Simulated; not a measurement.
# Ag2SnO3 — ¹⁷O NMR of the central transition

Cell: a Materials Project structure (computed, not necessarily an observed phase).

Space group P6_322 (No. 182); a = 5.6614, c = 12.7298 Å, γ = 120.00°.

```
site  Wyckoff  site symmetry       x       y       z
 Ag1       6g            .2.  0.6787  0.6787  0.0000
 Ag3       2d            3.2  0.6667  0.3333  0.2500
 Sn9       2c            3.2  0.6667  0.3333  0.7500
Sn10       2b            3.2  0.0000  0.0000  0.7500
   O      12i              1  0.7201  0.6662  0.8380
```

One atom of each set is listed.

Method: Kohn–Sham DFT, r2SCAN, plane waves and PAW, scalar-relativistic, 500 eV cutoff, Γ-centred 7×7×3 k-points, Fermi–Dirac smearing 0.05 eV.

¹⁷O has I = 5/2 and Q = -25.58 mb (Pyykkö 2018); at 7.05 T its Larmor frequency is ν₀ = 40.7 MHz. Only the quadrupole interaction is simulated: positions count from each site's isotropic chemical shift, and J coupling is left out, as are shift anisotropy and dipolar coupling, which fast spinning averages.

(1) Simulate the second-order pattern (fast magic-angle spinning, Gaussian broadening 0.1 kHz) of site O (2 Ag at 2.08–2.46 Å, 2 Sn at 2.08 Å).

Results:

(1) The calculation gives C_Q = 4.14 MHz and η = 0.01, so ν_Q = 0.621 MHz and the centre of gravity lies at -62.0 ppm (-2.52 kHz).

(offset (kHz), height): (-6.564, 0), (-6.370, 1), (-6.176, 4), (-5.982, 4), (-5.787, 4), (-5.593, 4), (-5.399, 5), (-5.205, 4), (-5.011, 5), (-4.816, 5), (-4.622, 5), (-4.428, 5), (-4.234, 5), (-4.039, 25), (-3.845, 79), (-3.651, 46), (-3.457, 37), (-3.263, 34), (-3.068, 32), (-2.874, 30), (-2.680, 30), (-2.486, 30), (-2.291, 30), (-2.097, 32), (-1.903, 33), (-1.709, 36), (-1.514, 40), (-1.320, 47), (-1.126, 65), (-0.932, 100), (-0.738, 3), (-0.543, 0)

Without spin–orbit coupling (the program notes it for Ag and Sn) the gradients can shift by some per cent, and by up to a factor of two, as the program warns. With a gap of 0.21 eV under a smearing of 0.05 eV the band edges are partly filled, so small gradients can hang on the smearing and the k-mesh.

Hardware: 1 thread of Arm Neoverse V1 (aarch64; 8 cores open to the job, memory cap 2.5 GiB, no GPU), a shared host with a load of 0.4 a core. Wall time 5 min, CPU time 5 min, peak memory 1.8 GiB.
